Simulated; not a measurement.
# SrCo2P2 (I4/mmm): relaxation of cell and atoms with PBEsol

Aim: the relaxation of cell and atoms of SrCo2P2 with PBEsol.

Everything below comes from runs of the program. Logs are shortened: lines on timing, memory, paths and dates and some standing lists are left out, and cuts for length are marked.

## (1) Starting point

Symmetry: I4/mmm, No. 139, tetragonal system. Conventional cell: a = 3.794 Å, b = 3.794 Å, c = 11.610 Å, α = 90.00°, β = 90.00°, γ = 90.00°. Sr (site symmetry 4/mmm) is surrounded by 8 P at 3.18 Å and 8 Co at 3.47 Å. Around Co (site symmetry -4m2) lie 4 P at 2.24 Å. Around P (site symmetry 4mm) lie 4 Co at 2.24 Å.

## (2) Relaxation of cell and atoms, PBEsol, collinear spin, ferromagnetic start

input.yaml

```yaml
crystal:
  lattice:
    - [-1.897, 1.897, 5.805]
    - [1.897, -1.897, 5.805]
    - [1.897, 1.897, -5.805]
  atoms:
    - { symbol: Sr, position: [0.0, 0.0, 0.0] }
    - { symbol: Co, position: [0.25, 0.75, 0.5], spin: 2.0 }
    - { symbol: Co, position: [0.75, 0.25, 0.5], spin: 2.0 }
    - { symbol: P, position: [0.6475, 0.6475, 0.0] }
    - { symbol: P, position: [0.3525, 0.3525, 0.0] }
hamiltonian:
  xc: pbesol
  pseudopotentials: { kind: paw }
magnetization:
  spin_polarized: true
kpoints:
  mp_grid: { grid: [10, 10, 10] }
scf:
  occupations: { method: fermi_dirac, width: 0.05 }
output:
  forces: true
  stress: true
relax:
  f_tol: 0.01
  max_steps: 40
  cell: { stress_tol: 0.05 }
```

Potentials or basis: built-in PAW.

The run is started by

```bash
$ dft run input.yaml --threads 2 --pin off --max-ram 5632MiB --backend cpu --events-out ev --progress --plain --runs-dir out
```

Output:

```text
Warning: RAYON_NUM_THREADS=2 ignored (pool sized by the plan → 2); use --threads N
basis.fft_grid_basis auto: the FFT boxes are laid along the combinations [[1, 0, 1], [0, 1, 1], [0, 0, 1]] of the cell's own vectors, 3.794, 3.794 and 6.395 Å long. The dense box has 27×27×45 points. Along the cell's own vectors, as sized, it would have 45×45×45, 2.78 times as many. Of the 16 symmetry operations that the crystal satisfies within crystal.symmetry.tolerance (time reversal apart; of a slab, those that keep its plane) the dense box along the cell's own vectors carries 16, and the one as laid loses 12 of those. basis.fft_grid_basis: typed keeps the cell's own vectors: state it where this run's energies or levels are differenced outside the engine with another run's, or held beside a run that keeps those vectors.
Engine: dft, x86_64-unknown-linux-gnu
Pseudopotentials: kind: paw
Pseudopotential: Sr, paw, valence charge 10, recommended cutoff 420 eV (normal), Sr.paw
Pseudopotential: Co, paw, valence charge 17, recommended cutoff 420 eV (normal), Co.paw
Pseudopotential: P, paw, valence charge 5, recommended cutoff 420 eV (normal), P.paw
Functional definition: PBEsol
  exchange = pbesol_x
  correlation = pbesol_c
Crystal: 5 atoms, lattice volume = 83.560 Å³
Basis set: ecut = 420 eV, 1623 PW (Γ), FFT grids on a1+a3, a2+a3, a3, exchange–correlation on 54×54×90 points (8 copies of the dense FFT grid, shifted against one another)
Bands: 35, of which v1, the nominal top of the filled ones, is band 27 counted from 1 (26 counted from 0)
Symmetry: 16 space group operations
Space group: I4/mmm (ITA 139), of the structure as read, at distance tolerance 4.4e-5 Å
Magnetic group: BNS 139.531 (UNI 1191), of the structure as read, at distance tolerance 4.4e-5 Å
k-points: 102 of 1000
Non-local potential: Sr, projectors of the file, l = 0: 3, l = 1: 2, l = 2: 2
Non-local potential: Co, projectors of the file, l = 0: 3, l = 1: 2, l = 2: 3, l = 3: 1
Non-local potential: P, projectors of the file, l = 0: 2, l = 1: 2, l = 2: 2
PAW form: soft (Blöchl's): semilocal exchange-correlation on the pseudo side does not see the compensation charge
PAW frozen core: Sr, regenerated for the run's functional, and the local potential with it (the file was generated under x = pbe(κ = 0.804, μ = 0.2195149727645171), c = pbe(β = 0.06672455060314922))
PAW frozen core: Co, regenerated for the run's functional, and the local potential with it (the file was generated under x = pbe(κ = 0.804, μ = 0.2195149727645171), c = pbe(β = 0.06672455060314922))
PAW frozen core: P, regenerated for the run's functional, and the local potential with it (the file was generated under x = pbe(κ = 0.804, μ = 0.2195149727645171), c = pbe(β = 0.06672455060314922))
PAW one-centre angular grid: Sr, 110 points (default); XC on 64 Gauss nodes
PAW one-centre angular grid: Co, 590 points (default); XC on 64 Gauss nodes
PAW one-centre angular grid: P, 110 points (default); XC on 64 Gauss nodes
Initial density: superposition of atomic densities (chi_scale 0.1, normalization cell, long waves kept (reshape's long-wave potential 0.02 eV rms))
Starting moments: Σ|m| = 4 μB on 2 of 5 sites
Initial wavefunctions: pseudopotential atomic-orbital guess
Functional: x = pbesol(κ = 0.804, μ = 0.12345679012345678), c = pbesol(β = 0.046)
SCF iter   1: F=—  HF=-15166.312703 eV  |F-HF|=—  |Δ(HF+E_count)|=         —  Δρ=1.09e-1 (↑1.09e-1 ↓9.54e-2)  dr2=3.04e1  dr2_m=6.30e-2  M=3.472 μB ∫|m|=3.777 μB  β_m=0.30  ethr=3.10e-3  ⟨swp⟩=9.0  Hψ=37964  notcnv=0  defer=7
Mixer restart at iter 1: flushing history
preconditioner: auto → Kerker (q_TF=auto, 2.537 Å⁻¹)  [metal: Δε(μ)=0.004 eV  Ē_g=9.295 eV  σ=0.050 eV  W_gap=0.02  n_scr=24 (ndim 8)  ℏωp=24.4 eV  f_vac=0.000  D(μ)=5.12/eV (n_scr^D=54)]
[... 130 lines left out ...]
SCF iter   8: F=-15162.842543 eV  HF=-15162.842543 eV  |F-HF|=3.27e-11  |Δ(HF+E_count)|=  1.27e-11  Δρ=1.29e-7 (↑1.29e-7 ↓9.21e-8)  dr2=3.90e-11  dr2_m=2.73e-13  M=0.584 μB ∫|m|=0.650 μB  ethr=1.00e-12  ⟨swp⟩=3.0  Hψ=22511  notcnv=0
SCF 8 converged in 8 iterations: F = -15162.842543 eV  dr2 = 3.90e-11
relax step   8: F+E_penalty+E_count = -15162.84254263 eV  Δ(F+E_penalty+E_count) = +1.511e-5 eV  max|allowed force component| = 2.479e-4 eV/Å  Δτ_max = 0.0000 Å  P = +0.022 GPa  Ω = 79.256 Å³  stress off target by 2.36e-2 GPa  SCF on the basis re-selected at this cell (its energy is not comparable with the rows above)  (8 SCF iters)
basis re-selected at this cell: Δ(F+E_penalty+E_count) = +1.511e-5 eV, ΔP = -0.000 GPa vs the last step (what re-selecting the basis moved, of the pressure what is left beyond the Pulay correction that the steps carried, after the strain that the cell walked since its last selection, with what the two solves' SCF thresholds leave and, on support functions, any second-order correction that the steps lacked; it is no measure of the basis error at this ecutwfc). This SCF's stress stands 2.36e-2 GPa from its target on what of the cell is left free (relax.cell.stress_tol is 5.00e-2 GPa) and its largest allowed force component is 2.48e-4 eV/Å (relax.f_tol is 1.00e-2 eV/Å): within both
SCF converged after 8 iterations
Magnetization: 0.5845 μB (27.2922 up, 26.7078 down)
Absolute magnetization: 0.6504 μB (∫|ρ↑−ρ↓|, with the PAW one-centre terms)
Spin contamination: 0.0175 ħ² per cell (⟨S²⟩ above its minimum at these occupations)
Per-site moments (μB) at R_I (Å): [(0.004317457545793181, 1.294663627897937), (0.28989939919333463, 0.902355512943177), (0.2898993991933348, 0.902355512943177), (0.00011294269160520902, 0.9023555129431775), (0.00011294269160512505, 0.902355512943177)]
Free energy (F): -15162.842543 eV
Harris-Foulkes:  -15162.842543 eV  (|F-HF|=3.27e-11)
Internal energy: -15162.814685 eV  (E = F + TS)
E sigma→0 (E₀):  -15162.828614 eV
Entropy (-TS):   -0.027857 eV (-5.571 meV/atom)
Fermi energy:    12.825127 eV
--- Per-component energies (eV) ---
  E_band       = -683.205846
  E_kinetic    = 1308.908925
  E_local      = -9797.560368  (includes V_loc(G=0)·N_el)
  E_nonlocal   = 1185.187640
  E_hartree    = 4178.962058
  E_xc         = -615.027788
  E_vxc        = -699.750792  (∫ρ·V_xc dr)
  E_paw        = -6721.426083  (= ΣΔE_a)
  E_vpaw       = -1037.916280  (= ΣTr[D̂ρ^β])
  E_aug_tail   = 0.000127  (compensation charges beyond the density's cutoff)
  E_ewald      = -4702.462574
  E_core_change = 0.603378  (= ΣΔE_core)
  E_smearing   = -0.027857  (= −TS)
  E_closure    = -0.000000  (closes the sum)
  Σ components = -15162.842543   (vs F -15162.842543, Δ=0.00e0)
--- Forces (eV/Å), atoms counted from 1 ---
  atom   1  Sr     0.00000000     0.00000000     0.00000000
  atom   2  Co    -0.00000000     0.00000000     0.00000000
  atom   3  Co    -0.00000000     0.00000000     0.00000000
  atom   4  P      0.00000000     0.00000000    -0.00024791
  atom   5  P      0.00000000     0.00000000     0.00024791
  max |Σ_I F_I| component: 5.20e-18 eV/Å
--- Stress (GPa, compression-positive) ---
        0.020790       0.000000       0.000000
        0.000000       0.020790       0.000000
        0.000000       0.000000       0.023563
  P = ⅓ Tr σ = 0.0217 GPa (0.217 kbar)
--- Relaxed structure (6 steps of the walk, 6 accepted, 2 SCFs on fresh bases) ---
  F+E_penalty+E_count = -15162.84254263 eV   max|allowed force component| = 2.479e-4 eV/Å   (the final SCF, on the basis selected at the relaxed cell)
  cell:  # Å, volume = 79.2564 Å³
    - [-1.8598539956416478, 1.8598539956416478, 5.728180576178773]
    - [1.8598539956416478, -1.8598539956416478, 5.728180576178773]
    - [1.8598539956416478, 1.8598539956416478, -5.728180576178773]
  atoms:
    - { symbol: Sr, position: [-5.080154882274894e-19, -5.080154882274852e-19, 3.096077376045382e-33] }
    - { symbol: Co, position: [0.25000000000000006, 0.75, 0.5] }
    - { symbol: Co, position: [0.75, 0.25000000000000006, 0.5] }
    - { symbol: P, position: [0.6494778507044673, 0.6494778507044673, 1.2505747568828641e-33] }
    - { symbol: P, position: [0.35052214929553277, 0.35052214929553277, 8.425997871221054e-34] }
```

Run time: 44 s. Hardware: 2 threads of AMD EPYC 9R45 (Zen 5), shared host; peak memory 0.75 GiB.

Results:

```yaml
Free_energy: -15162.8425 eV
Relaxed_volume: 15.85 Å³/atom
Relaxed_cell: a = 6.303 Å, b = 6.303 Å, c = 6.303 Å, α = 145.68°, β = 145.68°, γ = 49.33°
Space_group_after_relaxing_to_0.05_Å: I4/mmm (No. 139)
Energy_gained_by_relaxing: 24.0 meV/atom
Ionic_steps: 8
Pressure_after_relaxing: 0.0 GPa
Net_moment: 0.58 μB per cell
Absolute_moment: 0.65 μB per cell
Site_moments: Sr +0.00; Co +0.29; P +0.00 μB
```

The path:
| step | energy change (eV) | largest force (eV/Å) | volume (Å³) |
| --- | --- | --- | --- |
| 1 | 0.0000 | 0.8506 | 83.56 |
| 2 | -0.0952 | 0.5612 | 79.74 |
| 3 | -0.1206 | 0.0948 | 79.28 |
| 4 | -0.1212 | 0.0007 | 79.30 |
| 5 | -0.1212 | 0.0021 | 79.30 |
| 6 | -0.1199 | 0.0025 | 79.30 |
| 7 | -0.1200 | 0.0002 | 79.26 |
| 8 | -0.1199 | 0.0002 | 79.26 |

Final structure:
```
Sr Co P
1.0
    -1.85985    1.85985    5.72818
     1.85985   -1.85985    5.72818
     1.85985    1.85985   -5.72818
Sr Co P
1 2 2
Direct
  0.00000 0.00000 0.00000
  0.25000 0.75000 0.50000
  0.75000 0.25000 0.50000
  0.64948 0.64948 0.00000
  0.35052 0.35052 0.00000
```

Caveat: the plane-wave basis is chosen anew once the cell has moved, so the energies of steps on either side of that aren't comparable; the PAW data sets come from PBE, with cores solved anew for the run's functional, which leaves a small shift of forces and pressure.
